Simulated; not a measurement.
## K$_{2}$MoCl$_{6}$: settings compared

Launch command:

```bash
dft run input.yaml --threads 1 --pin off --max-ram 2560MiB --backend cpu --events-out ev --progress --plain --runs-dir out
```

Input:

```yaml
crystal:
  lattice:
    - [0.0, 4.9719, 4.9719]
    - [4.9719, 0.0, 4.9719]
    - [4.9719, 4.9719, 0.0]
  atoms:
    - { symbol: Mo, position: [0.0, 0.0, 0.0] }
    - { symbol: Cl, position: [0.765, 0.235, 0.235] }
    - { symbol: Cl, position: [0.235, 0.765, 0.235] }
    - { symbol: Cl, position: [0.235, 0.765, 0.765] }
    - { symbol: Cl, position: [0.765, 0.235, 0.765] }
    - { symbol: Cl, position: [0.235, 0.235, 0.765] }
    - { symbol: Cl, position: [0.765, 0.765, 0.235] }
    - { symbol: K, position: [0.25, 0.25, 0.25] }
    - { symbol: K, position: [0.75, 0.75, 0.75] }
  symmetry: { tolerance: 0.0003 }
kpoints:
  mp_grid: { grid: [3, 3, 3], shift: [0, 0, 0] }
magnetization:
  spin_polarized: false
scf:
  occupations: { method: fermi_dirac }
hamiltonian:
  pseudopotentials: { kind: paw }
  xc: pbe
basis:
  ecutwfc: 420
output:
  forces: true
  stress: true
  eigenvalues: true
  write_density: true
  write_potential: true
  elf: true
  volumetric_format: npy
```

Origin of the cell: a database entry, scaled a little.

The smearing width isn't typed, so it takes its default of 0.1 eV.

Output of this run (shortened):

```
Pseudopotentials: kind: paw
Pseudopotential: Mo, paw, valence charge 14, recommended cutoff 420 eV (normal), Mo.paw
Pseudopotential: Cl, paw, valence charge 7, recommended cutoff 420 eV (normal), Cl.paw
Pseudopotential: K, paw, valence charge 9, recommended cutoff 420 eV (normal), K.paw
Functional definition: PBE
  exchange = pbe_x(kappa = kappa, mu = beta*pi^2/3)
  correlation = pbe_c(beta = beta)
Crystal: 9 atoms, lattice volume = 245.809 Å³
Basis set: ecut = 420 eV, 4909 PW (Γ), exchange–correlation on 96×96×96 points (8 copies of the dense FFT grid, shifted against one another)
Bands: 46, of which v1, the nominal top of the filled ones, is band 37 counted from 1 (36 counted from 0)
Symmetry: 48 space group operations
Space group: Fm-3m (ITA 225), of the structure as read, at distance tolerance 1.9e-3 Å
[… 7 lines left out …]
Initial density: superposition of atomic densities (neutral atoms: chi_scale 0, normalization atom), corrected by the library's trained network
Functional: x = pbe(κ = 0.804, μ = 0.219515), c = pbe(β = 0.066725)
SCF iter   1: F=—  HF=-14520.863376 eV  Δρ=5.34e-4  dr2=8.81e-4  defer=2
SCF iter   2: F=—  HF=-14520.865657 eV  Δρ=3.12e-4  dr2=1.72e-4  defer=3
SCF iter   3: F=—  HF=-14520.865649 eV  Δρ=1.52e-4  dr2=1.50e-4  defer=3
SCF iter   4: F=—  HF=-14520.865617 eV  Δρ=9.79e-5  dr2=5.62e-5  defer=3
SCF iter   5: F=—  HF=-14520.865430 eV  Δρ=7.40e-5  dr2=3.56e-5  defer=3
SCF iter   6: F=—  HF=-14520.865426 eV  Δρ=1.15e-5  dr2=2.25e-7  defer=3
SCF iter   7: F=-14520.865426 eV  HF=-14520.865426 eV  Δρ=3.65e-6  dr2=2.18e-8
SCF 1 converged in 7 iterations: F = -14520.865426 eV  dr2 = 2.18e-8
SCF converged after 7 iterations
Free energy (F): -14520.865426 eV
Harris-Foulkes:  -14520.865426 eV  (|F-HF|=2.35e-9)
Internal energy: -14520.569651 eV  (E = F + TS)
E sigma→0 (E₀):  -14520.717539 eV
Entropy (-TS):   -0.295775 eV (-32.864 meV/atom)
Fermi energy:    4.511987 eV
--- Per-component energies (eV) ---
  E_band       = -617.659705
  E_kinetic    = 1916.404174
  E_local      = -4832.463707  (includes V_loc(G=0)·N_el)
  E_nonlocal   = 338.872816
  E_hartree    = 1715.809603
  E_xc         = -1096.304208
  E_vxc        = -1290.393730  (∫ρ·V_xc dr)
  E_paw        = -8720.008043  (= ΣΔE_a)
  E_vpaw       = -181.698665  (= ΣTr[D̂ρ^β])
  E_aug_tail   = 0.000567  (compensation charges beyond the density's cutoff)
  E_ewald      = -3842.880852
  E_smearing   = -0.295775  (= −TS)
  Σ components = -14520.865426   (vs F -14520.865426, Δ=0.00e0)
--- Forces (eV/Å), atoms counted from 1 ---
  atom   1  Mo     0.000000     0.000000     0.000000
  atom   2  Cl     0.708035    -0.000000    -0.000000
  atom   3  Cl     0.000000     0.708035     0.000000
  atom   4  Cl    -0.708035     0.000000    -0.000000
  atom   5  Cl     0.000000    -0.708035     0.000000
  atom   6  Cl     0.000000     0.000000     0.708035
  atom   7  Cl     0.000000    -0.000000    -0.708035
  atom   8  K     -0.000000    -0.000000    -0.000000
  atom   9  K     -0.000000     0.000000    -0.000000
  max |Σ_I F_I| component: 2.22e-16 eV/Å
--- Stress (GPa, compression-positive) ---
        2.210954      -0.000000      -0.000000
        0.000000       2.210954       0.000000
        0.000000       0.000000       2.210954
  P = ⅓ Tr σ = 2.2110 GPa (22.110 kbar)
```

The same input was run again with these changes:

1. `kpoints.mp_grid.shift` [0, 0, 0] → [0.5, 0.5, 0.5]
2. `crystal.symmetry` { tolerance: 0.0003 } → { detect: false }
3. `basis.xc_grid` default → 2; `kpoints.mp_grid.shift` [0, 0, 0] → [0.5, 0.5, 0.5]
4. `scf.occupations.method` fermi_dirac → tetrahedron; `kpoints.mp_grid.grid` [3, 3, 3] → [4, 4, 4]

```
 run        end  SCF iterations  P (GPa)  max force component (eV/Å)  moment (μB)  ΔE(σ→0) (meV/atom)
base  converged               7     2.21                       0.708            –                   0
   1  converged               8     2.25                       0.710            –                1.75
   2  converged               8     2.21                       0.708            –                0.00
   3  converged               8     2.25                       0.710            –                1.75
   4  converged               7     2.05                       0.694            –                5.80
```

Energies are compared only where functional, datasets, charge and starting cell are the same.

Caveats of the base run: no moments, though an odd count or open d shells may carry them; the k mesh is coarse if the cell is a metal.

Run 1: the k mesh keeps only part of the crystal's symmetry.
Run 3: the k mesh keeps only part of the crystal's symmetry.
Run 4: forces and stress under tetrahedra may miss the slope of the energy.

The base run took 3.3 s on 1 thread of Intel(R) Xeon(R) Platinum 8488C (Sapphire Rapids) (shared host), peak memory 0.51 GiB, from the program's own first density.
